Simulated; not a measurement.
**AgF: a single-point run**

The task is a single-point run on AgF. The structure is shown as the input types it.

Method: DFT, PBE, PAW with the program's default frozen-core files, scalar-relativistic.

**1. Starting point**

Symmetry: Fm-3m, No. 225, cubic system. The conventional cell has a = 4.820 Å, b = 4.820 Å, c = 4.820 Å, α = 90.00°, β = 90.00°, γ = 90.00°. Around Ag (site symmetry m-3m) lie 6 F at 2.41 Å. F (site symmetry m-3m) is surrounded by 6 Ag at 2.41 Å.

Structure file:

```
CELL_PARAMETERS angstrom
0.00000 2.41021 2.41021
2.41021 0.00000 2.41021
2.41021 2.41021 0.00000
ATOMIC_POSITIONS crystal
Ag 0.00000 0.00000 0.00000
F 0.50000 0.50000 0.50000
```

**2. Running it**

input.yaml reads:

```yaml
crystal:
  lattice:
    - [0.0, 2.410209018, 2.410209018]
    - [2.410209018, 0.0, 2.410209018]
    - [2.410209018, 2.410209018, 0.0]
  atoms:
    - { symbol: Ag, position: [0.0, 0.0, 0.0] }
    - { symbol: F, position: [0.5, 0.5, 0.5] }
kpoints:
  mp_grid: { grid: [11, 10, 12] }
scf:
  occupations: { method: fermi_dirac, width: 0.02 }
  max_iter: 50
hamiltonian:
  xc: pbe
  pseudopotentials: { kind: paw }
output:
  forces: true
  stress: true
  eigenvalues: true
  efg: { contact_densities: true }
```

Launch:

```sh
dft run input.yaml --threads 1 --pin off --max-ram 2048MiB --backend cpu --events-out ev --progress --plain --runs-dir out
```

**Question.** How will this run end, and is anything wrong with its input?

The program finished normally, with warnings (gradients without spin orbit, symmetry narrowed by mesh). Its log warns: «crystal.symmetry: narrowed to the stabiliser of the k-point mesh — unitary ops 48 → 2; excluded 46 operations that carry a point of the 11×10×12 mesh (shift [0, 0 ...»

The suspect setting: kpoints.mp_grid.grid is [11, 10, 12]. The mesh doesn't respect the lattice's symmetry: fewer operations survive, and spurious anisotropy appears.

Run again and compare: set kpoints.mp_grid.grid to [11, 11, 11].

Of two timed runs behind this (inputs of 2 atoms), the shorter needed 3.1 s of wall time and the longer 15 s, on one thread of Intel Xeon Platinum 8259CL (Skylake/Cascade Lake). The hosts were shared, and the program was a development build.
